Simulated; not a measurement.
# Rb: one input, then a changed one

The cell is the one relaxed in the Materials Project (mp-639736), not relaxed further here; entries there can be hypothetical. The listed cell was then made from it by scaling, straining or moving an atom.

First run: DFT, r2SCAN, all-electron PAW with datasets made for the crystal, scalar-relativistic.

Command: `dft run input.yaml --threads 1 --pin off --max-ram 2048MiB --backend cpu --events-out ev --progress --plain --runs-dir out` The run took about 53 s on 1 thread of a shared machine.

```yaml
crystal:
  lattice:
    - [-2.33083672, 2.33083672, 8.3168563311]
    - [2.33083672, -2.33083672, 8.3168563311]
    - [2.33083672, 2.33083672, -8.3168563311]
  atoms:
    - { symbol: Rb, position: [0.25, 0.75, 0.5] }
    - { symbol: Rb, position: [0.5, 0.5, 0.0] }
kpoints:
  mp_grid: { grid: [12, 12, 12] }
scf:
  occupations: { method: fermi_dirac, width: 0.03 }
hamiltonian:
  xc: r2scan
  pseudopotentials: { kind: all_electron, datasets: crystal }
output:
  forces: true
  stress: true
  eigenvalues: true
  efg: { contact_densities: true }
```

Result: converged; pressure 0.21 GPa; no gap on the k mesh; 10 SCF iterations.

The input is then changed:

```diff
@@ -8,5 +8,5 @@
     - { symbol: Rb, position: [0.5, 0.5, 0.0] }
 kpoints:
-  mp_grid: { grid: [12, 12, 12] }
+  mp_grid: { grid: [10, 10, 10] }
 scf:
   occupations: { method: fermi_dirac, width: 0.03 }
```

Problem. What does the second run give?

Solution. It converged; energy at zero smearing +1.4 meV/atom from the first run; pressure 0.20 GPa; no gap on the k mesh; 10 SCF iterations.
